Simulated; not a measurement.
**Lattice dynamics at Γ of Mg3ZnO4 (P4/mmm)**

Perturbation theory with PBEsol on the PBEsol cell, ground state and force constants on a 6×6×2 mesh. (Simulation; spin polarisation is off.)

The symmetry is P4/mmm (No. 123, tetragonal); a = 2.991 Å, c = 8.450 Å in the conventional setting, 9.45 Å³ an atom. Mg has 6 O at 2.10–2.12 Å; Zn has 6 O at 2.12–2.13 Å; O has 5 Mg at 2.10–2.12 Å and 1 Zn at 2.13 Å; O has 2 Mg at 2.10 Å and 4 Zn at 2.12 Å; O has 6 Mg at 2.12 Å.

```xyz
8
Lattice="2.9914 0.0000 0.0000 0.0000 2.9914 0.0000 0.0000 0.0000 8.4497" Properties=species:S:1:pos:R:3 pbc="T T T"
Mg    1.4957    1.4957    6.3463
Mg    0.0000    0.0000    4.2248
Mg    1.4957    1.4957    2.1034
Zn    0.0000    0.0000    0.0000
O     0.0000    0.0000    2.1296
O     1.4957    1.4957    0.0000
O     0.0000    0.0000    6.3201
O     1.4957    1.4957    4.2248
```

Optical modes without the longitudinal term:
```json
{"ω (cm⁻¹)": "143", "degeneracy": "2", "IR intensity, summed over the level ((D/Å)²/amu)": "0.94"}
{"ω (cm⁻¹)": "199", "degeneracy": "2", "IR intensity, summed over the level ((D/Å)²/amu)": "0.00"}
{"ω (cm⁻¹)": "226", "degeneracy": "1", "IR intensity, summed over the level ((D/Å)²/amu)": "3.77"}
{"ω (cm⁻¹)": "255", "degeneracy": "2", "IR intensity, summed over the level ((D/Å)²/amu)": "1.60"}
{"ω (cm⁻¹)": "310", "degeneracy": "1", "IR intensity, summed over the level ((D/Å)²/amu)": "0.00"}
{"ω (cm⁻¹)": "329", "degeneracy": "2", "IR intensity, summed over the level ((D/Å)²/amu)": "45.14"}
{"ω (cm⁻¹)": "360", "degeneracy": "1", "IR intensity, summed over the level ((D/Å)²/amu)": "10.01"}
{"ω (cm⁻¹)": "383", "degeneracy": "1", "IR intensity, summed over the level ((D/Å)²/amu)": "24.26"}
{"ω (cm⁻¹)": "387", "degeneracy": "2", "IR intensity, summed over the level ((D/Å)²/amu)": "29.47"}
{"ω (cm⁻¹)": "397", "degeneracy": "2", "IR intensity, summed over the level ((D/Å)²/amu)": "0.00"}
{"ω (cm⁻¹)": "420", "degeneracy": "2", "IR intensity, summed over the level ((D/Å)²/amu)": "0.18"}
{"ω (cm⁻¹)": "509", "degeneracy": "1", "IR intensity, summed over the level ((D/Å)²/amu)": "0.48"}
{"ω (cm⁻¹)": "561", "degeneracy": "1", "IR intensity, summed over the level ((D/Å)²/amu)": "0.58"}
{"ω (cm⁻¹)": "597", "degeneracy": "1", "IR intensity, summed over the level ((D/Å)²/amu)": "0.00"}
```

The zone-centre optical frequencies run from 143 to 597 cm⁻¹, none imaginary (the rest of the zone wasn't tested). With the long-range field the highest mode reaches 666 cm⁻¹. The program warns that the force constants, and all that is formed from them, aren't settled on this k mesh. Of the real levels 10 are infrared active, the strongest at 329 cm⁻¹.

ε∞: 3.77 along x and y, 3.68 along z. With the ions relaxed, ε⁰ is 13.4 along x and y, 12.7 along z. Born charges, averaged over directions: Mg +2.00 to +2.05, Zn +2.29, O -2.20 to -2.04 e.

For comparison, on the r2SCAN cell the mean ε∞ is 3.40 with r2SCAN (ground state on 8×8×4; least gap 3.37 eV).

Run times: 7 timed runs behind this took 8.8 s to 4.4 min of wall time each (median 30 s), on 4 threads of AMD EPYC (Zen 3). Among them: PBE band structure (8 atoms), 8.8 s; r2SCAN single point (8 atoms), 13 s; PBE relaxation (8 atoms), 19 s; PBEsol relaxation (8 atoms), 30 s; r2SCAN relaxation (8 atoms), 45 s; PBEsol phonon run, 4.4 min. Launch command: `dft run input.yaml --threads 4 --pin off --max-ram 6451MiB --backend cpu --events-out ev --progress --plain --runs-dir out`. The times give a sense of scale, and aren't a controlled comparison. The hosts were shared, so the times are rough. The program was a development build.
